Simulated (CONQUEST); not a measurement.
The system is SrMoO3.

```
CELL_PARAMETERS angstrom
4.08058 0.00000 0.00000
0.00000 4.08058 0.00000
0.00000 0.00000 4.08058
ATOMIC_POSITIONS crystal
Mo 0.00000 0.00000 0.00000
Sr 0.50000 0.50000 0.50000
O 0.50000 0.00000 0.00000
O 0.00000 0.50000 0.00000
O 0.00000 0.00000 0.50000
```

The cell is a database's computed one.

Base run:

- Program: CONQUEST 1.3
- Functional: PBE
- Potentials or basis: PseudoDojo NC PBE, SZP, grid cutoff 150 Ha
- k mesh: 7 × 7 × 7
- Occupations: fermi-dirac, width 0.05 eV
- Spin: no spin polarisation

Its results: band gap on the k mesh none (metal or under the smearing width); pressure -5.3 GPa.

Question: The run is repeated on the same cell with these changes: potentials or basis from PseudoDojo NC PBE, SZP, grid cutoff 150 Ha to PseudoDojo NC PBE, DZP, grid cutoff 150 Ha. What comes out?

Answer: Band gap on the k mesh none (metal or under the smearing width); pressure -7.8 GPa.

Caveats: the basis of atomic orbitals isn't converged, which shifts pressures, moduli and gaps; the atomic basis is small (some runs).

Cost: of two timed runs behind this (PBE single point), the shorter took 1.8 min of wall time and the longer 2.9 min, on one thread of Intel Xeon Platinum 8488C (Sapphire Rapids). Launch command: `OMP_NUM_THREADS=1 Conquest`. The hosts were shared with other jobs.
